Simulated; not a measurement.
A plane-wave DFT run (scalar-relativistic PAW potentials unless the input names others): input and command.

```yaml
crystal:
  lattice:
    - [0.0, 2.7348383262, 2.7348383262]
    - [2.7348383262, 0.0, 2.7348383262]
    - [2.7348383262, 2.7348383262, 0.0]
  atoms:
    - { symbol: Si, position: [0.75, 0.75, 0.75] }
    - { symbol: Si, position: [0.5, 0.5, 0.5] }
basis:
  ecutwfc: 420
kpoints:
  mp_grid: { grid: [10, 10, 10] }
hamiltonian:
  xc: pbe
scf:
  occupations: { method: fixed }
  max_iter: 100
output:
  forces: true
  eigenvalues: true
  stress: true
```

```bash
dft run input.yaml --threads 1 --pin off --max-ram 2560MiB --backend cpu --events-out ev --progress --plain --runs-dir out
```

Abridged log:
```
Pseudopotentials: kind: paw
Pseudopotential: Si, paw, valence charge 4, recommended cutoff 420 eV (normal)
Functional definition: PBE
Crystal: 2 atoms, lattice volume = 40.910 Å³
Basis set: ecut = 420 eV, 821 PW (Γ), exchange–correlation on 54×54×54 points (8 copies of the dense FFT grid, shifted against one another)
Bands: 8, of which v1, the nominal top of the filled ones, is band 4 counted from 1 (3 counted from 0)
Symmetry: 48 space group operations
Space group: Fd-3m (ITA 227), of the structure as read, at distance tolerance 3.4e-5 Å
k-points: 47 of 1000
Initial density: superposition of atomic densities (neutral atoms: chi_scale 0, normalization atom), corrected by the library's trained network
Initial wavefunctions: pseudopotential atomic-orbital guess
Functional: x = pbe(κ = 0.804, μ = 0.21951497), c = pbe(β = 0.06672455)
SCF iter   1: F=—  HF=-1271.619235 eV  |F-HF|=—  |Δ(HF+E_count)|=         —  Δρ=1.31e-3  dr2=4.58e-4  ethr=1.77e-3  ⟨swp⟩=4.2  Hψ=2707  notcnv=0  defer=82
SCF iter   2: F=—  HF=-1271.619578 eV  |F-HF|=—  |Δ(HF+E_count)|=   3.43e-4  Δρ=5.36e-4  dr2=6.84e-5  ethr=5.73e-6  ⟨swp⟩=2.0  Hψ=1002  notcnv=0  defer=88
SCF iter   3: F=—  HF=-1271.619621 eV  |F-HF|=—  |Δ(HF+E_count)|=   4.29e-5  Δρ=9.99e-5  dr2=2.59e-6  ethr=8.54e-7  ⟨swp⟩=2.0  Hψ=563  notcnv=0  defer=81
SCF iter   4: F=-1271.619622 eV  HF=-1271.619622 eV  |F-HF|=2.07e-8  |Δ(HF+E_count)|=   1.77e-6  Δρ=1.13e-5  dr2=3.25e-8  ethr=3.24e-8  ⟨swp⟩=2.0  Hψ=564  notcnv=0  defer=82
SCF iter   5: F=-1271.619622 eV  HF=-1271.619622 eV  |F-HF|=2.05e-10  |Δ(HF+E_count)|=   2.58e-8  Δρ=7.76e-7  dr2=1.14e-10  ethr=4.06e-10  ⟨swp⟩=2.4  Hψ=555  notcnv=0  defer=82
SCF iter   6: F=-1271.619622 eV  HF=-1271.619622 eV  |F-HF|=0.00e0  |Δ(HF+E_count)|=  2.17e-10  Δρ=9.77e-8  dr2=2.86e-12  ethr=1.42e-12  ⟨swp⟩=4.3  Hψ=2328  notcnv=0
SCF 1 converged in 6 iterations: F = -1271.619622 eV  dr2 = 2.86e-12
SCF converged after 6 iterations
Free energy (F): -1271.619622 eV
Harris-Foulkes:  -1271.619622 eV  (|F-HF|=0.00e0)
Internal energy: -1271.619622 eV  (E = F + TS)
E sigma→0 (E₀):  -1271.619622 eV
Fermi energy:    6.006164 eV
--- Forces (eV/Å), atoms counted from 1 ---
  atom   1  Si     0.00000000     0.00000000     0.00000000
  atom   2  Si     0.00000000     0.00000000     0.00000000
--- Stress (GPa, compression-positive) ---
        0.026634       0.000000       0.000000
        0.000000       0.026634       0.000000
        0.000000       0.000000       0.026634
  P = ⅓ Tr σ = 0.0266 GPa (0.266 kbar)
```

One setting here is unusual or wrong in general: fixed occupations typed without regard to the gap (scf.occupations: {"method": "gaussian", "width": 0.02} → {"method": "fixed"}). For this cell it did little harm to the result: the run converged in 6 SCF iterations with an energy at zero smearing within 0.01 meV/atom of the reference's, pressure 0.03 GPa, largest force 0.000 eV/Å, gap on the mesh 0.62 eV. A reference run from the same start on usual settings converged with pressure 0.03 GPa, largest force 0.000 eV/Å, gap on the mesh 0.62 eV.

It took 0.92 s on 1 thread of Arm Neoverse V2, on a shared host, peak memory 0.26 GiB.